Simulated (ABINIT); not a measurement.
TaTi: single point with PBEsol

Crystal: TaTi.

```
Ta Ti
1.0
     1.63288   -2.29749    0.00000
     1.63288    2.29749    0.00000
     0.00000    0.00000    4.68413
Ta Ti
1 1
Direct
  0.01384 0.99945 0.99965
  0.50500 0.50297 0.50084
```

The cell comes from a database or a generator and needn't be the stable form of this composition.

The cell isn't the ideal one: atoms moved at random, drawn with an rms of 0.05 Å.

```yaml
Program: ABINIT 10.8.3 (patched build)
Task: single point
Functional: PBEsol
Potentials_or_basis: PseudoDojo NC SR PBEsol v0.4.1 standard
Cutoff: 1143 eV
k_mesh: 10 × 10 × 6
Occupations: fermi-dirac, width 0.05 eV
Spin: no spin polarisation
```

```yaml
Pressure: -4.2 GPa
Largest_force: 0.034 eV/Å
Band_gap_on_the_k_mesh: none (metal or under the smearing width)
Valence_electrons_inside_the_program's_atomic_spheres: Ta 9.28; Ti 9.52
```

Forces on the atoms (eV/Å):
```
Ta  -0.032 -0.001  0.010
Ti   0.032  0.001 -0.010
```

Stress tensor (GPa, compression positive):
```
-4.37  0.01 -0.01
 0.01 -3.15  0.00
-0.01  0.00 -5.19
```

Levels at points of the mesh, in eV from the Fermi level:
```
           k point  band 8  band 9  band 10  band 11  band 12  band 13  band 14  band 15  band 16  band 17
(0.00, 0.00, 0.00)  -32.26   -7.07    -3.44    -1.07     0.80     0.86     1.03     1.22     2.77     2.88
(0.50, 0.00, 0.00)  -32.31   -3.18    -1.64    -1.63    -0.71    -0.55     0.08     2.55     3.16     3.89
(0.00, 0.50, 0.00)  -32.31   -3.18    -1.64    -1.62    -0.71    -0.56     0.08     2.55     3.16     3.89
(0.50, 0.50, 0.00)  -32.36   -3.78    -2.99    -2.65    -0.85     1.50     3.01     3.63     4.13     4.98
(0.00, 0.00, 0.50)  -32.26   -5.78    -4.01    -0.61    -0.19     0.17     0.37     2.40     2.48     2.85
(0.50, 0.00, 0.50)  -32.29   -3.68    -3.38    -1.19    -0.62     1.19     1.63     2.79     3.00     3.98
(0.00, 0.50, 0.50)  -32.29   -3.68    -3.38    -1.19    -0.62     1.19     1.63     2.79     3.00     3.99
(0.50, 0.50, 0.50)  -32.45   -3.10    -2.01    -1.56    -0.91     1.17     1.21     1.73     2.01     4.15
```

Wall time 9.2 min on 1 thread of Arm Neoverse V2 (shared host), peak memory 0.3 GiB.

Spin-orbit coupling is left out, which matters for the levels of Ta.
